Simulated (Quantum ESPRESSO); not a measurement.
Here is a Quantum ESPRESSO 7.5 calculation.

File pw.in:

```
&CONTROL
  calculation = 'vc-relax'
  prefix = 'pwscf'
  outdir = './tmp'
  pseudo_dir = './pseudo'
  tprnfor = .true.
  tstress = .true.
  disk_io = 'low'
  nstep = 40
  forc_conv_thr = 0.0004
  etot_conv_thr = 1d-05
/
&SYSTEM
  ibrav = 0
  nat = 2
  ntyp = 2
  ecutwfc = 52
  ecutrho = 414
  nbnd = 25
  occupations = 'smearing'
  smearing = 'fd'
  degauss = 0.00367493
  nspin = 2
  starting_magnetization(1) = 0.04
  starting_magnetization(2) = 0.2667
/
&ELECTRONS
  conv_thr = 4d-10
  electron_maxstep = 120
  mixing_beta = 0.3
/
&IONS
  ion_dynamics = 'bfgs'
/
&CELL
  cell_dynamics = 'bfgs'
  press = 50
  press_conv_thr = 0.3
/
ATOMIC_SPECIES
Rh   102.9055 rh_pbesol_v1.4.uspp.F.UPF
Mn    54.9380 mn_pbesol_v1.5.uspp.F.UPF
CELL_PARAMETERS bohr
   5.7523263234    0.0000000000    0.0000000000
   0.0000000000    5.7523263234    0.0000000000
   0.0000000000    0.0000000000    5.7523263234
ATOMIC_POSITIONS bohr
Rh     2.8761631617    2.8761631617    2.8761631617
Mn     0.0000000000    0.0000000000    0.0000000000
K_POINTS automatic
9 9 9 0 0 0
```

Potentials or basis: GBRV 1.5 PBEsol.

The run is started by

```sh
$ OMP_NUM_THREADS=1 mpirun -n 2 pw.x -nk 2 -in pw.in > pw.out
```

Q: What does it give for the relaxed cell?

A: a = 2.967 Å, b = 2.967 Å, c = 2.967 Å, α = 90.00°, β = 90.00°, γ = 90.00°.

Q: Predict the net moment.

A: 4.02 μB per cell.

Q: What does it give for the relaxed volume?

A: 13.06 Å³/atom.

Q: Predict the site moments.

A: Rh +0.56; Mn +3.33 μB.

The path:
| step | energy change (eV) | largest force (eV/Å) | pressure (GPa) | volume (Å³) |
| --- | --- | --- | --- | --- |
| 1 | 0.0000 | 0.0000 | -9.98 | 28.21 |
| 2 | -0.0397 | 0.0000 | 5.07 | 26.11 |
| 3 | -0.0400 | 0.0000 | 5.00 | 26.12 |

Run time: the PBEsol cell relaxation behind this (2 atoms in its input) took 88 s on 2 MPI ranks of Arm Neoverse V1. The host was shared with other jobs, which can slow a run.
